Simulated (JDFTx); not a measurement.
Crystal: HfB.

```
Hf B
1.0
     0.00000    2.31000    2.31000
     2.31000    0.00000    2.31000
     2.31000    2.31000    0.00000
Hf B
1 1
Direct
  0.50000 0.50000 0.50000
  0.00000 0.00000 0.00000
```

| Property | Result |
| --- | --- |
| Program | JDFTx 1.7.0 (patched build) |
| Task | single point |
| Functional | PBE |
| Potentials or basis | PseudoDojo-SR-PBE-0.5-standard |
| Cutoff | 1034 eV |
| Density cutoff | 4136 eV |
| k mesh | 10 × 10 × 10 |
| Occupations | fermi-dirac, width 0.05 eV |
| Spin | no spin polarisation |

On this cell: pressure 30.7 GPa; largest force zero by symmetry; band gap on the k mesh none (metal or under the smearing width).

The same run follows on a disturbed copy (atoms moved at random, drawn with an rms of 0.05 Å):

```
CELL_PARAMETERS angstrom
0.00000 2.31000 2.31000
2.31000 0.00000 2.31000
2.31000 2.31000 0.00000
ATOMIC_POSITIONS crystal
Hf 0.49679 0.51141 0.50846
B 0.99035 0.99461 0.99282
```

What changes?

The energy (extrapolated to zero smearing) moves by +29.7 meV/atom; pressure 31.4 GPa; largest force 1.161 eV/Å; band gap on the k mesh none (metal or under the smearing width).

Forces in eV/Å, atoms in the order of the input:
```
Hf  -0.829 -0.559 -0.589
B    0.829  0.559  0.589
```

Stress tensor (GPa, compression positive):
```
31.99 -0.53 -0.56
-0.53 31.09 -0.37
-0.56 -0.37 31.17
```

Caveats: the pressure on the cell as given is tens of GPa (some runs); forces may be off by hundredths of an eV/Å (some runs).

Cost: of two timed runs behind this (PBE single point; inputs of 2 atoms), the shorter took 43 s of wall time and the longer 7.3 min, on one thread of Arm Neoverse V2. Launch command: `jdftx -c 1 -i HfB.in -o HfB.out`. The hosts were shared with other jobs, which can slow a run.
